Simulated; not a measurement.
**ZrO2: random displacements**

All numbers below come from DFT PBE, scalar-relativistic, plane waves, PAW. Cutoff 420 eV, Γ-centred 6×6×4 k-points, Gaussian smearing of 0.05 eV. No spin polarisation. Energies are free energies at this smearing, counted from the undisturbed cell; pressure is positive in compression.

The undisturbed cell (relaxed at this level; this form isn't the usual structure):

```xyz
6
Lattice="3.6211 0.0000 0.0000 0.0000 3.6211 0.0000 0.0000 0.0000 5.2825" Properties=species:S:1:pos:R:3 pbc="T T T"
Zr    0.0000    0.0000    0.0000
Zr    1.8105    1.8105    2.6412
O     0.0000    1.8105    1.0184
O     0.0000    1.8105    3.6596
O     1.8105    0.0000    1.6228
O     1.8105    0.0000    4.2641
```

The atoms are displaced (Å, in the unstrained cell):

| atom | ux | uy | uz |
| --- | --- | --- | --- |
| Zr1 | -0.292 | -0.235 | -0.238 |
| Zr2 | 0.300 | -0.364 | -0.263 |
| O3 | 0.113 | 0.101 | 0.016 |
| O4 | -0.212 | 0.062 | 0.290 |
| O5 | -0.363 | -0.194 | -0.233 |
| O6 | 0.452 | 0.630 | 0.427 |

The cell is not strained.

Problem. What are the energy change, the stress and the forces?

Solution. ΔE = 2251.4 meV/atom; stress (xx, yy, zz, yz, xz, xy; compression positive) (80.64, 85.96, 31.78, -20.98, 18.50, -37.95) GPa; gap on the mesh 2.05 eV.
```csv
atom,Fx (eV/Å),Fy,Fz
Zr1,29.28,-14.85,10.85
Zr2,-1.22,2.22,-2.87
O3,-3.39,-5.75,5.00
O4,4.37,0.66,-7.61
O5,4.01,1.12,3.90
O6,-33.06,16.59,-9.27
```

Cost: 1 run of about 0.3 core-minutes, on Intel Xeon Platinum 8375C (Ice Lake) (shared hosts).